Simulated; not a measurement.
## BeCo: hydrostatic pressure series

Level of theory: DFT PBE, scalar-relativistic, plane waves, PAW. (420 eV cutoff, 16×16×16 k-mesh, Gaussian smearing of 0.10 eV, collinear spin)

Starting point, cell and atoms relaxed:

```
CELL_PARAMETERS angstrom
2.59280 0.00000 0.00000
0.00000 2.59280 0.00000
0.00000 0.00000 2.59280
ATOMIC_POSITIONS crystal
Be 0.00000 0.00000 0.00000
Co 0.50000 0.50000 0.50000
```

Cell and atoms are relaxed at each pressure within the symmetry of the start, at zero temperature, so transitions that lower the symmetry aren't seen. The k-mesh given is that at zero pressure and may differ at others. a, b and c are the lengths of the cell vectors above.

```
P (GPa) V (Å³/atom) V/V0  a (Å) b (Å) c (Å)
     -1         8.76  1.005  2.597  2.597  2.597
      0         8.72  1.000  2.593  2.593  2.593
      1         8.67  0.995  2.589  2.589  2.589
      4         8.55  0.981  2.576  2.576  2.576
     12         8.26  0.947  2.547  2.547  2.547
     25         7.87  0.903  2.506  2.506  2.506
     50         7.31  0.839  2.446  2.446  2.446
     90         6.70  0.768  2.375  2.375  2.375
```

(1) What bulk modulus and pressure derivative fit these points?

Results:

(1) A third-order Birch–Murnaghan fit gives B0 = 199 GPa and B0' = 4.1.

Time and hardware: 8 of the runs behind this (inputs of 2 atoms) took 18 to 42 s of wall time each (median 34 s), on one thread of Arm Neoverse V1 (where recorded). Of these: PBE cell relaxation, 33 s. Launch command of the longest: `dft run input.yaml --threads 1 --pin off --max-ram 1331MiB --backend cpu --events-out ev --progress --plain --runs-dir out`. Some hosts were shared, and the program was a development build.
